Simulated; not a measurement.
**ZnS: P on a S site**

All numbers below come from an electronic-structure code, DFT PBE, scalar-relativistic, plane waves, PAW. Settings: 420 eV cutoff, 2×2×2 k-mesh, Gaussian smearing of 0.01 eV, collinear spin in charge 0 alone.

Host crystal, relaxed:

```
Zn S
1.0
     0.00000    2.72115    2.72115
     2.72115    0.00000    2.72115
     2.72115    2.72115    0.00000
Zn S
1 1
Direct
  0.00000 0.00000 0.00000
  0.25000 0.25000 0.25000
```

Supercell of 32 atoms, rows in host cell vectors: 1 1 -3; 1 1 1; 1 -3 1. Atoms relax at the host's cell, keeping the symmetry that the supercell leaves at the site. The cell is small, so energies carry finite-size errors of tenths of an eV. The host's Kohn–Sham gap is 2.02 eV. Atoms are taken from and returned to the elements' standard states. Charged cells are corrected for image charges with the computed static dielectric tensor (mean 9.4) and aligned with the host's potential at far atoms (alignment terms reach 0.19 eV; the program doubts the alignment in some charges, where it is up to 0.19 eV). No band-filling term is added, and the Fermi level counts from the host's valence band top.

Defect: P on a S site at (0.250, 0.250, 0.250) of the host cell.

(1) What is the formation energy of the neutral defect?

(2) Does the neutral defect carry a moment, and how do its surroundings relax?

(3) Charges +1, 0, -1 were computed. Which is stable where in the gap?

Answers

(1) 2.31 eV.

(2) It changes the cell's moment by 0.25 μB (a fraction, from partly filled bands). The nearest neighbours before are 4 Zn at 2.36 Å; after relaxation the atoms near the site are 4 Zn at 2.32 Å; the largest move is 0.04 Å.

(3) Among the charges computed the stable one is +1 at the valence band top, changing to 0 at 0.07 eV, changing to -1 at 0.52 eV. In charge +1, 0 the cell has partly filled bands: a level of the defect may be part filled, the carrier may sit in the host's bands, or levels may cross between the k points, so transitions that involve it are doubtful. Without the alignment that the program doubts, the level (+1/0) would lie at -0.12 eV, outside the gap, so these runs don't decide whether the defect changes charge there. Levels between neighbouring charges: (+1/0) 0.07 eV, (0/-1) 0.52 eV.

Run times: 7 of the runs behind this (inputs of 2 to 32 atoms) took 5.6 to 79 s of wall time each (median 25 s), on 1 to 10 threads of various Arm Neoverse and Intel Xeon processors (where recorded). For example: PBE single point, 8.5 s on 4 threads; PBE relaxation (3 runs), 29 to 79 s each on 4 threads. Launch command of the longest: `dft run input.yaml --threads 4 --pin off --max-ram 10240MiB --backend cpu --events-out ev --progress --plain --runs-dir out`. This isn't a like-for-like benchmark. Some machines were shared, and the program was a development build.
